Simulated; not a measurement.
Set up this calculation, as the native input.

* Task: single point
* Functional: PBE
* Potentials or basis: built-in PAW
* Cutoff: 420 eV (not typed: the program's choice for these potentials)
* k mesh: 9 × 9 × 5
* Occupations: gaussian, width 0.016 eV
* Spin: collinear spin, ferromagnetic start
* Starting moments: [2.0, 0.0, 0.0] μB

Crystal: VS2.

```
V S
1.0
     3.26967    0.00000    0.00000
    -1.63483    2.83161    0.00000
     0.00000    0.00000    5.93307
V S
1 2
Cartesian
  0.0000 0.0000 0.0000
  0.0000 1.8877 1.4202
  1.6348 0.9439 4.5128
```

The cell is a database's computed one.

These files were run (other wordings do the same):

input.yaml

```yaml
crystal:
  lattice:
    - [3.2696652275, 0.0, 0.0]
    - [-1.6348326138, 2.8316131489, 0.0]
    - [0.0, 0.0, 5.93307177]
  atoms:
    - { symbol: V, position: [0.0, 0.0, 0.0], spin: 2.0 }
    - { symbol: S, position: [0.3333333333, 0.6666666667, 0.23937667] }
    - { symbol: S, position: [0.6666666667, 0.3333333333, 0.76062333] }
hamiltonian:
  xc: pbe
  pseudopotentials: { kind: paw }
magnetization:
  spin_polarized: true
kpoints:
  mp_grid: { grid: [9, 9, 5] }
scf:
  occupations: { method: gaussian, width: 0.016 }
output:
  forces: true
  stress: true
  eigenvalues: true
```

Potentials or basis: built-in PAW.

Launch:

```sh
$ dft run input.yaml --threads 2 --pin off --max-ram 5632MiB --backend cpu --events-out ev --progress --plain --runs-dir out
```

It gave:

```
Pressure               : -0.7 GPa
Largest force          : 0.164 eV/Å
Band gap on the k mesh : none (metal or under the smearing width)
Net moment             : 0.75 μB per cell
Absolute moment        : 0.97 μB per cell
Site moments           : V +0.69; S -0.04 μB
```

Caveat: this functional lacks dispersion, which binds the layers, so the pressure and a relaxed spacing across them are unreliable.

Wall time 1.6 s on 2 threads of AMD EPYC 9R45 96-Core Processor (Zen 5) (shared host), peak memory 0.45 GiB.
